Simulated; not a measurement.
TiSe:

```xyz
4
Lattice="3.5590 0.0000 0.0000 -1.7795 3.0822 0.0000 0.0000 0.0000 6.2200" Properties=species:S:1:pos:R:3 pbc="T T T"
Se    1.7795    1.0274    4.6650
Se    0.0000    2.0548    1.5550
Ti    0.0000    0.0000    3.1100
Ti    0.0000    0.0000    0.0000
```

* Program: an electronic-structure code
* Task: single point
* Functional: PBE
* Potentials or basis: built-in PAW
* Cutoff: 420 eV (not typed: the program's choice for these potentials)
* k mesh: 9 × 9 × 5
* Occupations: fermi-dirac, width 0.05 eV
* Spin: no spin polarisation

On this cell: pressure 4.6 GPa; largest force under 0.003 eV/Å; band gap on the k mesh none (metal or under the smearing width).

The same run follows on a disturbed copy (atoms moved at random, drawn with an rms of 0.05 Å):

```
Se Ti
1.0
     3.55900    0.00000    0.00000
    -1.77950    3.08218    0.00000
     0.00000    0.00000    6.22000
Se Ti
2 2
Direct
  0.65652 0.33864 0.74700
  0.33367 0.65990 0.24808
  0.99902 0.99529 0.50362
  0.98731 0.00609 0.99872
```

**Question.** What does the disturbed cell give?

**Answer.** The energy (extrapolated to zero smearing) moves by +7.6 meV/atom; pressure 4.8 GPa; largest force 0.476 eV/Å; band gap on the k mesh none (metal or under the smearing width).

Forces on the atoms (eV/Å):
```
Se   0.228 -0.155  0.219
Se  -0.316  0.190  0.119
Ti  -0.254  0.147 -0.374
Ti   0.343 -0.183  0.035
```

Stress tensor (GPa, compression positive):
```
 0.83  0.99  0.10
 0.99  2.07 -0.06
 0.10 -0.06 11.53
```

Of two timed runs behind this (PBE single point; inputs of 4 atoms), the shorter took 2.3 s of wall time and the longer 20 s, on 2 threads of Arm Neoverse V1. Launch command: `dft run input.yaml --threads 2 --pin off --max-ram 5120MiB --backend cpu --events-out ev --progress --plain --runs-dir out`. The hosts were shared with other jobs. The program was a development build.
